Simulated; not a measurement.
# TaCuN2: the effect of Hubbard term

The system is TaCuN2.

```
Ta Cu N
1.0
     1.56800    0.90529    5.81267
    -1.56800    0.90529    5.81267
     0.00000   -1.81057    5.81267
Ta Cu N
1 1 2
Direct
  0.50000 0.50000 0.50000
  0.00000 0.00000 0.00000
  0.88100 0.88100 0.88100
  0.11900 0.11900 0.11900
```

Alike in all runs:

```yaml
Program: an electronic-structure code
Task: band structure
Functional: PBEsol
Potentials_or_basis: built-in PAW
Cutoff: 420 eV
Density_cutoff: 1680 eV
k_mesh: 10 × 10 × 10
Occupations: fermi-dirac, width 0.05 eV
Spin: no spin polarisation
Path: "[[\"G\", \"L\", \"B1\"], [\"B\", \"Z\", \"G\", \"X\"], [\"Q\", \"F\", \"P1\", \"Z\"], [\"L\", \"P\"]]"
Points_for_each_segment_of_the_path: 14
Hubbard_projectors: ortho-atomic (the default)
Double_counting: fll (the default)
```

Task: One run gave: gap on the mesh 1.26 eV; pressure 22.6 GPa; largest force 6.21 eV/Å. Which Hubbard term did it use?
A. Cu d U = 5 eV, Ta d U = 5 eV
B. none
C. Cu d U = 4 eV, Ta d U = 4 eV
D. Cu d U = 6 eV, Ta d U = 6 eV
E. Cu d U = 2 eV, Ta d U = 2 eV

Result: A.

```csv
Hubbard term,gap on the mesh (eV),pressure (GPa),largest force (eV/Å)
none,0.94,17.6,6.41
"Cu d U = 1 eV, Ta d U = 1 eV",1.02,18.5,6.37
"Cu d U = 2 eV, Ta d U = 2 eV",1.08,19.4,6.33
"Cu d U = 3 eV, Ta d U = 3 eV",1.15,20.4,6.29
"Cu d U = 4 eV, Ta d U = 4 eV",1.21,21.5,6.24
"Cu d U = 5 eV, Ta d U = 5 eV",1.26,22.6,6.21
"Cu d U = 6 eV, Ta d U = 6 eV",1.32,23.8,6.17
"Cu d U = 8 eV, Ta d U = 8 eV",1.44,26.3,6.11
```

Caveats: the k mesh misses the band edges, so the gap on the mesh is wider than the one along the path; spin-orbit coupling is left out, which moves the levels of the heavy elements; the PAW data sets come from PBE, with cores solved anew for the run's functional, which leaves a small shift of forces and pressure; forces of over 1 eV/Å show positions far from the minimum, so gaps and moduli don't describe the material at rest.

A gap of «none» marks a metal or a gap under the smearing width.

Not every run made on this cell is shown here.

Wall time of the runs with 4 atoms in the input: PBEsol band structure, 9.4 s; PBEsol+U band structure (7 runs), 11 to 13 s each. They ran on 2 threads of Arm Neoverse V1. Launch command: `dft run input.yaml --threads 2 --pin off --max-ram 5632MiB --backend cpu --events-out ev --progress --plain --runs-dir out`. The times give a sense of scale, and aren't a controlled comparison. The hosts were shared, so the times are rough. The program was a development build.
